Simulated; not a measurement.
## SnPt3: a fit and a missing row

SnPt3, Pm-3m, a = 4.006 Å. The structure is a COD entry; whether it is the stable form wasn't checked. The program: PBEsol, PAW, 420 eV, Γ-centred 10×10×10 mesh on 4 atoms, Gaussian smearing 0.10 eV; no spin polarisation. Symmetry fixes shape and atoms, so the cell is only scaled; pressure is positive in compression.

| V (Å³/atom) | P (GPa) |
| --- | --- |
| 15.112 | 16.73 |
| 15.594 | 7.56 |
| 16.077 | -0.03 |
| 16.559 | ? |
| 17.041 | -11.45 |

**Question.** Take V0 = 16.077 Å³/atom, count pressures from its P0 = -0.03 GPa, fit the third-order Birch–Murnaghan form to the other rows, and predict the missing pressure.

**Answer.** With the Eulerian strain f = ½[(V0/V)^(2/3) − 1] and y = (P − P0)/[3f(1 + 2f)^(5/2)], the form is the line y = B0 + 1.5 B0 (B0′ − 4) f. Rows (f, y): 0.02107, 239.2; 0.01027, 234.1; -0.01904, 220.3. Means f = 0.004100, y = 231.20; Σ(Δf)² = 0.0008615, ΣΔfΔy = 0.4059; the slope is their ratio. y = 229.3 + 471.1 f GPa, so B0 = 229.3 GPa and B0′ = 4 + 2 × (471.1)/(3 × 229.3) = 5.37. At V = 16.559, f = -0.00975, y = 224.71 and P = -6.29 GPa. The run gave -6.29 GPa, the same to the digits shown.

Spin–orbit coupling is left out, which can shift energies with elements as heavy as these.

Wall-clock times with 4 atoms in the input, where recorded: PBEsol single point (4 runs), 15 to 20 s each; PBEsol cell relaxation, 69 s. They ran on one thread of Intel Xeon at 2.5 GHz (Skylake/Cascade Lake). This isn't a like-for-like benchmark. The hosts were shared, and the program was a development build.
